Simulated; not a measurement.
**WN: a listed cell, distorted in several ways**

How do energy, forces, pressure and gap of WN change under further strains and shifts, swapped elements, distortions that keep the symmetry, other functionals? Each case is one self-consistent run.

Program: an electronic-structure code. Level of theory: DFT PBE, scalar-relativistic, plane waves, PAW. These are calculated values, not measurements.

1 further run of the same task is left out (set aside as unsound or not needed).

## (1) The structure to begin with

It takes space group Fm-3m (No. 225, cubic). The conventional cell has a = 4.130 Å, b = 4.130 Å, c = 4.130 Å, α = 90.00°, β = 90.00°, γ = 90.00°. W (site symmetry m-3m) is surrounded by 6 N at 2.06 Å. Around N (site symmetry m-3m) lie 6 W at 2.06 Å.

As a file:

```xyz
2
Lattice="0.0000 2.0650 2.0650 2.0650 0.0000 2.0650 2.0650 2.0650 0.0000" Properties=species:S:1:pos:R:3 pbc="T T T"
W     0.0000    0.0000    0.0000
N     2.0650    2.0650    2.0650
```

The structure comes from the Crystallography Open Database.

## (2) A change within the space group

Against the listed cell: strain xx, yy, zz, yz, xz, xy = +3.0, +3.0, +3.0, +0.0, +0.0, +0.0 %.

Contents of input.yaml:

```yaml
crystal:
  lattice:
    - [0.0, 2.12705325, 2.12705325]
    - [2.12705325, 0.0, 2.12705325]
    - [2.12705325, 2.12705325, 0.0]
  atoms:
    - { symbol: W, position: [0.0, 0.0, 0.0] }
    - { symbol: "N", position: [0.5, 0.5, 0.5] }
basis:
  ecutwfc: 420
kpoints:
  mp_grid: { grid: [18, 18, 18] }
hamiltonian:
  xc: pbe
scf:
  occupations: { method: gaussian, width: 0.1 }
output:
  forces: true
  stress: true
  eigenvalues: true
```

Launch:

```sh
$ dft run input.yaml --threads 1 --pin off --max-ram 1331MiB --backend cpu --events-out ev --progress --plain --runs-dir out
```

What it wrote (excerpt; [...] marks lines left out):

```text
Warning: RAYON_NUM_THREADS=1 ignored (pool sized by the plan → 1); use --threads N
[...]
Pseudopotentials: kind: paw
Pseudopotential: W, paw, valence charge 14, recommended cutoff 420 eV (normal), W.paw
Pseudopotential: N, paw, valence charge 5, recommended cutoff 420 eV (normal), N.paw
Functional definition: PBE
[...]
Crystal: 2 atoms, lattice volume = 19.247 Å³
Basis set: ecut = 420 eV, 339 PW (Γ), exchange–correlation on 48×48×48 points (8 copies of the dense FFT grid, shifted against one another)
Bands: 14, of which v1, the nominal top of the filled ones, is band 10 counted from 1 (9 counted from 0)
Symmetry: 48 space group operations
Space group: Fm-3m (ITA 225), of the structure as read, at distance tolerance 2.7e-5 Å
k-points: 195 of 5832
[...]
SCF iter   1: F=—  HF=-10768.055988 eV  |F-HF|=—  |Δ(HF+E_count)|=         —  Δρ=3.08e-3  dr2=4.95e-4  ethr=1.77e-3  ⟨swp⟩=5.0  Hψ=12629  notcnv=0
[...]
SCF iter   6: F=-10768.057009 eV  HF=-10768.057009 eV  |F-HF|=2.21e-9  |Δ(HF+E_count)|=   1.57e-8  Δρ=4.88e-6  dr2=2.82e-9  ethr=2.14e-10  ⟨swp⟩=3.2  Hψ=10115  notcnv=0
[...]
SCF converged after 6 iterations
Free energy (F): -10768.057009 eV
[...]
E sigma→0 (E₀):  -10768.054596 eV
Entropy (-TS):   -0.004827 eV (-2.413 meV/atom)
Fermi energy:    24.595932 eV
[...]
--- Forces (eV/Å), atoms counted from 1 ---
  atom   1  W     -0.00000000     0.00000000     0.00000000
  atom   2  N      0.00000000    -0.00000000     0.00000000
[...]
--- Stress (GPa, compression-positive) ---
       28.306758      -0.000000      -0.000000
       -0.000000      28.306758      -0.000000
        0.000000      -0.000000      28.306758
  P = ⅓ Tr σ = 28.3068 GPa (283.068 kbar)
--- Band table (eV; the first three rows and the last of 195) ---
  k-point 0: bands = ["-51.1091", "-15.1193", "-15.1193", "-15.1193", "4.5818", "20.2444", "20.2444", "20.2444", "21.1713", "21.1713", "21.1713", "23.2955", "23.2955", "26.5170"]
[...]
```

It took 9 s on 1 thread of an x86-64 CPU, shared host; peak memory 0.35 GiB.

## (3) Changed: ecutrho_ratio 12, eigensolver.kind davidson, scf.algorithm density_mixing

Edit input.yaml of step 2 so:

```diff
@@ -10,2 +10,3 @@
   ecutwfc: 420
+  ecutrho_ratio: 12
 kpoints:
@@ -16,5 +17,7 @@
   occupations: { method: gaussian, width: 0.1 }
+  eigensolver: { kind: davidson }
+  algorithm: density_mixing
 output:
   forces: true
+  eigenvalues: true
   stress: true
-  eigenvalues: true
```

Launch:

```sh
$ dft run input.yaml --threads 1 --pin off --max-ram 1331MiB --backend cpu --events-out ev --progress --plain --runs-dir out
```

What it wrote (excerpt; [...] marks lines left out):

```text
Warning: RAYON_NUM_THREADS=1 ignored (pool sized by the plan → 1); use --threads N
[...]
[... 4 set-up lines as earlier in the session ...]
[...]
Crystal: 2 atoms, lattice volume = 19.247 Å³
Basis set: ecut = 420 eV, 339 PW (Γ), exchange–correlation on 72×72×72 points (8 copies of the dense FFT grid, shifted against one another)
Bands: 14, of which v1, the nominal top of the filled ones, is band 10 counted from 1 (9 counted from 0)
[... 2 set-up lines as earlier in the session ...]
k-points: 195 of 5832
[...]
SCF iter   1: F=—  HF=-10768.056042 eV  |F-HF|=—  |Δ(HF+E_count)|=         —  Δρ=3.23e-3  dr2=4.77e-4  ethr=1.77e-3  ⟨swp⟩=5.2  Hψ=10448  notcnv=0
[...]
SCF iter   6: F=-10768.057015 eV  HF=-10768.057015 eV  |F-HF|=7.28e-12  |Δ(HF+E_count)|=  5.64e-11  Δρ=3.15e-7  dr2=5.32e-12  ethr=1.13e-12  ⟨swp⟩=3.0  Hψ=6105  notcnv=0
[...]
SCF converged after 6 iterations
Free energy (F): -10768.057015 eV
[...]
E sigma→0 (E₀):  -10768.054601 eV
Entropy (-TS):   -0.004827 eV (-2.413 meV/atom)
Fermi energy:    24.595956 eV
[...]
--- Forces (eV/Å), atoms counted from 1 ---
  atom   1  W     -0.00000000     0.00000000    -0.00000000
  atom   2  N      0.00000000    -0.00000000     0.00000000
[...]
--- Stress (GPa, compression-positive) ---
       28.306699      -0.000000       0.000000
        0.000000      28.306699       0.000000
        0.000000       0.000000      28.306699
  P = ⅓ Tr σ = 28.3067 GPa (283.067 kbar)
--- Band table (eV; the first three rows and the last of 195) ---
  k-point 0: bands = ["-51.1090", "-15.1193", "-15.1193", "-15.1193", "4.5818", "20.2444", "20.2444", "20.2444", "21.1713", "21.1713", "21.1713", "23.2955", "23.2955", "26.5170"]
[...]
```

Wall time 12 s (1 thread of an x86-64 CPU, shared host); peak memory 0.37 GiB.

```csv
run,ending,energy change,pressure (GPa),gap (eV),force (eV/Å),cycles,time
step 2,converged,0,28.3,0.00,0.00,6,9 s
variant,converged,0.0 meV/atom,28.3,0.00,0.00,6,12 s
```

Changing the numerical grids and solver leaves the energy as it was (0.0 meV/atom).

## (4) A change within the space group

What differs from the listed cell: strain xx, yy, zz, yz, xz, xy = +3.8, +3.8, +3.8, +0.0, +0.0, +0.0 %.

Edit input.yaml of step 2 so:

```diff
@@ -2,5 +2,5 @@
   lattice:
-    - [0.0, 2.12705325, 2.12705325]
-    - [2.12705325, 0.0, 2.12705325]
-    - [2.12705325, 2.12705325, 0.0]
+    - [0.0, 2.14361455, 2.14361455]
+    - [2.14361455, 0.0, 2.14361455]
+    - [2.14361455, 2.14361455, 0.0]
   atoms:
@@ -20 +20,5 @@
   eigenvalues: true
+  write_density: true
+  write_potential: true
+  elf: true
+  volumetric_format: npy
```

Launch:

```sh
$ dft run input.yaml --threads 1 --pin off --max-ram 1331MiB --backend cpu --events-out ev --progress --plain --runs-dir out
```

What it wrote (excerpt; [...] marks lines left out):

```text
Warning: RAYON_NUM_THREADS=1 ignored (pool sized by the plan → 1); use --threads N
[...]
[... 4 set-up lines as earlier in the session ...]
[...]
Crystal: 2 atoms, lattice volume = 19.700 Å³
Basis set: ecut = 420 eV, 387 PW (Γ), exchange–correlation on 48×48×48 points (8 copies of the dense FFT grid, shifted against one another)
Bands: 14, of which v1, the nominal top of the filled ones, is band 10 counted from 1 (9 counted from 0)
[... 2 set-up lines as earlier in the session ...]
k-points: 195 of 5832
[...]
SCF iter   1: F=—  HF=-10768.120735 eV  |F-HF|=—  |Δ(HF+E_count)|=         —  Δρ=3.05e-3  dr2=4.65e-4  ethr=1.77e-3  ⟨swp⟩=5.0  Hψ=12611  notcnv=0
[...]
SCF iter   6: F=-10768.121829 eV  HF=-10768.121829 eV  |F-HF|=8.49e-10  |Δ(HF+E_count)|=   1.86e-9  Δρ=3.23e-6  dr2=1.13e-9  ethr=4.32e-11  ⟨swp⟩=6.4  Hψ=15134  notcnv=0
[...]
SCF converged after 6 iterations
Free energy (F): -10768.121829 eV
[...]
E sigma→0 (E₀):  -10768.119294 eV
Entropy (-TS):   -0.005071 eV (-2.535 meV/atom)
Fermi energy:    23.961901 eV
[...]
--- Forces (eV/Å), atoms counted from 1 ---
  atom   1  W     -0.00000000     0.00000000    -0.00000000
  atom   2  N      0.00000000    -0.00000000    -0.00000000
[...]
--- Stress (GPa, compression-positive) ---
       17.741669       0.000000      -0.000000
       -0.000000      17.741669       0.000000
       -0.000000      -0.000000      17.741669
  P = ⅓ Tr σ = 17.7417 GPa (177.417 kbar)
--- Band table (eV; the first three rows and the last of 195) ---
  k-point 0: bands = ["-51.7325", "-15.7503", "-15.7503", "-15.7503", "4.1857", "19.7110", "19.7110", "19.7110", "20.6498", "20.6498", "20.6498", "22.7026", "22.7026", "25.6980"]
[...]
```

Wall time 12 s (1 thread of an x86-64 CPU, shared host); peak memory 0.34 GiB.

The maps below are laid out on this run's own conventional cell (a, b, c = 4.287, 4.287, 4.287 Å).

Density in a lattice plane of the grid's cell (edges 4.29 and 4.29 Å, at 0.000 of the third edge), which holds W and N.

Ten even steps from '0' (0.29 e/Å³) to '9' (5.15 e/Å³):
```
899731001356665310013799
997521001234543210012579
554210000112221100001245
221000000001110000000012
000000000000000000000000
110000000012221000000001
221100001245554210000112
543210012579997521001234
665310013799899731001356
665311014798689741011356
665310013799899731001356
543210012579997521001234
221100001245554210000112
110000000012221000000001
000000000000000000000000
221000000001110000000012
554210000112221100001245
997521001234543210012579
899731001356665310013799
689741011356665311014798
```
Columns run along the first of these edges and rows up along the second, over one cell in 24 and 20 even steps from the bottom left corner. Atoms in the plane (fractional): W at (0.00, 0.00), W at (0.50, 0.50), N at (0.00, 0.50), N at (0.50, 0.00).

ELF in the same plane.

Ten even steps from '0' (0.00) to '9' (0.77):
```
247863359984248995336874
789853258998899985235898
777642246899999864224677
443322234566766543222334
332222222223332222222223
766543222334443322234566
999864224677777642246899
889985235898789853258999
248995336874247863359984
026996336861016863369962
248995336874247863359984
899985235898789853258998
999864224677777642246899
766543222334443322234566
332222222223332222222223
443322234566766543222334
777642246899999864224677
789853258999889985235898
247863359984248995336874
016863369962026996336861
```
Columns run along the first of these edges and rows up along the second, over one cell in 24 and 20 even steps from the bottom left corner. Atoms in the plane (fractional): W at (0.00, 0.00), W at (0.50, 0.50), N at (0.00, 0.50), N at (0.50, 0.00).

Both are smooth fields of the valence electrons: close to the nuclei they are not physical.

Maxima of ELF outside the ion cores: 0.79 in the shell around N, 0.6 Å from N.

## (5) Functional and cell changed: PBEsol

Against the listed cell: strain xx, yy, zz, yz, xz, xy = -1.1, -1.1, -1.1, +0.0, +0.0, +0.0 %.

Contents of input.yaml:

```yaml
crystal:
  lattice:
    - [0.0, 2.04275995, 2.04275995]
    - [2.04275995, 0.0, 2.04275995]
    - [2.04275995, 2.04275995, 0.0]
  atoms:
    - { symbol: W, position: [0.0, 0.0, 0.0] }
    - { symbol: "N", position: [0.5, 0.5, 0.5] }
basis:
  ecutwfc: 420
kpoints:
  mp_grid: { grid: [18, 18, 18] }
hamiltonian:
  xc: pbesol
scf:
  occupations: { method: gaussian, width: 0.1 }
output:
  forces: true
  stress: true
  eigenvalues: true
```

Launch:

```sh
$ dft run input.yaml --threads 1 --pin off --max-ram 1331MiB --backend cpu --events-out ev --progress --plain --runs-dir out
```

What it wrote (excerpt; [...] marks lines left out):

```text
Warning: RAYON_NUM_THREADS=1 ignored (pool sized by the plan → 1); use --threads N
[...]
[... 3 set-up lines as earlier in the session ...]
Functional definition: PBEsol
[...]
Crystal: 2 atoms, lattice volume = 17.048 Å³
Basis set: ecut = 420 eV, 331 PW (Γ), exchange–correlation on 40×40×40 points (8 copies of the dense FFT grid, shifted against one another)
Bands: 14, of which v1, the nominal top of the filled ones, is band 10 counted from 1 (9 counted from 0)
[... 1 set-up line as earlier in the session ...]
Space group: Fm-3m (ITA 225), of the structure as read, at distance tolerance 2.6e-5 Å
k-points: 195 of 5832
[...]
SCF iter   1: F=—  HF=-10634.088921 eV  |F-HF|=—  |Δ(HF+E_count)|=         —  Δρ=1.45e-2  dr2=3.36e-2  ethr=1.77e-3  ⟨swp⟩=5.1  Hψ=13265  notcnv=0
[...]
SCF iter   6: F=-10634.080200 eV  HF=-10634.080200 eV  |F-HF|=1.27e-11  |Δ(HF+E_count)|=   1.86e-8  Δρ=1.44e-6  dr2=1.11e-10  ethr=3.21e-10  ⟨swp⟩=4.7  Hψ=12335  notcnv=0
[...]
SCF converged after 6 iterations
Free energy (F): -10634.080200 eV
[...]
E sigma→0 (E₀):  -10634.078305 eV
Entropy (-TS):   -0.003791 eV (-1.896 meV/atom)
Fermi energy:    27.916913 eV
[...]
--- Forces (eV/Å), atoms counted from 1 ---
  atom   1  W     -0.00000000     0.00000000     0.00000000
  atom   2  N      0.00000000     0.00000000    -0.00000000
[...]
--- Stress (GPa, compression-positive) ---
       88.838176       0.000000      -0.000000
        0.000000      88.838176       0.000000
        0.000000      -0.000000      88.838176
  P = ⅓ Tr σ = 88.8382 GPa (888.382 kbar)
--- Band table (eV; the first three rows and the last of 195) ---
  k-point 0: bands = ["-47.8186", "-11.7647", "-11.7647", "-11.7647", "6.7013", "23.0586", "23.0586", "23.0586", "23.8378", "23.8378", "23.8378", "26.3474", "26.3474", "30.9255"]
[...]
```

Wall time 6.8 s (1 thread of an x86-64 CPU, shared host); peak memory 0.35 GiB.

(Continued in part 2 of 2.)
